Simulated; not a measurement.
**What moves the field gradients of Na₃PaF₈?**

Cell of run 1: an entry of the Crystallography Open Database (COD), taken as it stands.

```cif
data_Na3PaF8
_symmetry_space_group_name_H-M 'I4/mmm'
_symmetry_Int_Tables_number 139
_cell_length_a 5.4930
_cell_length_b 5.4930
_cell_length_c 10.9700
_cell_angle_alpha 90.000
_cell_angle_beta 90.000
_cell_angle_gamma 90.000
loop_
_atom_site_label
_atom_site_type_symbol
_atom_site_symmetry_multiplicity
_atom_site_Wyckoff_symbol
_atom_site_fract_x
_atom_site_fract_y
_atom_site_fract_z
Na1 Na 4 d 0.0000 0.5000 0.2500
Na3 Na 2 b 0.0000 0.0000 0.5000
Pa Pa 2 a 0.0000 0.0000 0.0000
F F 16 m 0.2363 0.2363 0.1126
```

One atom of each set is listed; the run and its k-mesh use a cell of 12 atoms with edges of 6.72, 6.72, 6.72 Å.

Relaxed positions (PBE, cell held):

Na1 (0.0000, 0.5000, 0.2500)
Na3 (0.0000, 0.0000, 0.5000)
Pa (0.0000, 0.0000, 0.0000)
F (0.2331, 0.2331, 0.1169)

All runs are DFT with the program (plane waves and PAW, scalar-relativistic unless spin–orbit coupling is named, Γ-centred meshes, Fermi–Dirac smearing where given) in this cell.

Run 1: PBE, atoms as given; 420 eV, 5×5×5 k-points, smearing 0.02 eV.
Run 2: PBE, atoms relaxed; 420 eV, 5×5×5 k-points, smearing 0.02 eV.
Run 3: r2SCAN, at the relaxed atoms; 500 eV, 5×5×5 k-points, smearing 0.02 eV.

| run | Na1 V_zz (η) | Na3 V_zz (η) | Pa V_zz (η) | F V_zz (η) |
| --- | --- | --- | --- | --- |
| 1 | -0.22 (0.00) | 0.39 (0.00) | 16.60 (0.00) | 4.63 (0.07) |
| 2 | ? | ? | ? | ? |
| 3 | -0.11 (0.00) | 0.24 (0.00) | -0.51 (0.00) | 4.72 (0.01) |

V_zz in 10²¹ V/m².

Problem. Estimate the row of run 2.

Solution. Na1: -0.12 (0.00); Na3: 0.26 (0.00); Pa: -0.52 (0.00); F: 4.61 (0.02). It lies nearest to run 3, from whose tensors on these sites it differs by 0.11 at most (largest principal value of the difference, on F). Taken one at a time, the positions of the atoms (as given or relaxed) move the tensors on these sites by up to 17.11 (largest principal value of the change, on Pa), the functional (r2SCAN with its higher cutoff) by 0.11 (F).

Leaving out spin–orbit coupling shifts gradients on Pa by tens of per cent. In run 1 the atoms aren't at the calculated equilibrium (largest force 0.46 eV/Å).

Time and hardware: 3 timed runs behind this (inputs of 12 atoms) took 7.4 to 27 s of wall time each, on one thread of Intel Xeon 6975P-C (Granite Rapids). Launch command: `dft run input.yaml --threads 1 --pin off --max-ram 3072MiB --backend cpu --events-out ev --progress --plain --runs-dir out`. The hosts were shared, so the times are rough. The program was a development build.
